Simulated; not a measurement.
MgO2:

```
Mg O
1.0
     4.82861    0.00000    0.00000
     0.00000    4.82861    0.00000
     0.00000    0.00000    4.82861
Mg O
4 8
Direct
  0.00000 0.00000 0.00000
  0.50000 0.00000 0.50000
  0.50000 0.50000 0.00000
  0.00000 0.50000 0.50000
  0.58942 0.91058 0.08942
  0.91058 0.08942 0.58942
  0.08942 0.58942 0.91058
  0.41058 0.41058 0.41058
  0.58942 0.58942 0.58942
  0.91058 0.41058 0.08942
  0.08942 0.91058 0.41058
  0.41058 0.08942 0.91058
```

The cell is a database's computed one.

* Program: an electronic-structure code
* Task: relaxation of cell and atoms
* Functional: RPBE
* Dispersion: D3(BJ)
* Potentials or basis: built-in PAW
* Cutoff: 420 eV (not typed: the program's choice for these potentials)
* k mesh: 6 × 6 × 6
* Occupations: fermi-dirac, width 0.05 eV
* Spin: no spin polarisation

At the start: volume 9.38 Å³/atom.

**Question.** How do energy, volume and symmetry change on relaxing?

**Answer.** It ends after 7 steps and the volume is 8.99 Å³/atom (-4.1 %); space group Pa-3 (No. 205, to 0.05 Å).

The path:
```
step  energy change (eV)  largest force (eV/Å)  volume (Å³)
   1              0.0000                0.0287       112.58
   2             -0.0683                0.0152       110.52
   3             -0.1046                0.0009       108.01
   4             -0.1040                0.0003       108.15
   5             -0.0869                0.0010       108.15
   6             -0.0881                0.0003       107.93
   7             -0.0876                0.0003       107.93
```

Final structure:
```yaml
crystal:
  lattice:
    - [4.76124, 0.00000, 0.00000]
    - [0.00000, 4.76124, 0.00000]
    - [0.00000, 0.00000, 4.76124]
  atoms:
    - { symbol: Mg, position: [0.00000, 0.00000, 0.00000] }
    - { symbol: Mg, position: [0.50000, 0.00000, 0.50000] }
    - { symbol: Mg, position: [0.50000, 0.50000, 0.00000] }
    - { symbol: Mg, position: [0.00000, 0.50000, 0.50000] }
    - { symbol: O, position: [0.59002, 0.90998, 0.09002] }
    - { symbol: O, position: [0.90998, 0.09002, 0.59002] }
    - { symbol: O, position: [0.09002, 0.59002, 0.90998] }
    - { symbol: O, position: [0.40998, 0.40998, 0.40998] }
    - { symbol: O, position: [0.59002, 0.59002, 0.59002] }
    - { symbol: O, position: [0.90998, 0.40998, 0.09002] }
    - { symbol: O, position: [0.09002, 0.90998, 0.40998] }
    - { symbol: O, position: [0.40998, 0.09002, 0.90998] }
```

Caveat: the plane-wave basis is chosen anew once the cell has moved, so the energies of steps on either side of that aren't comparable; the pressure holds a Pulay correction of +0.8 GPa for the finite cutoff; the PAW data sets come from PBE, with cores solved anew for the run's functional, which leaves a small shift of forces and pressure.

The RPBE+D3(BJ) cell relaxation behind this (12 atoms in its input) needed 7.7 s of wall time on 4 threads of Intel Xeon 6975P-C (Granite Rapids), with a peak memory of 0.54 GiB. Launch command: `dft run input.yaml --threads 4 --pin off --max-ram 11264MiB --backend cpu --events-out ev --progress --plain --runs-dir out`. The host was shared, so the time is rough. The program was a development build.
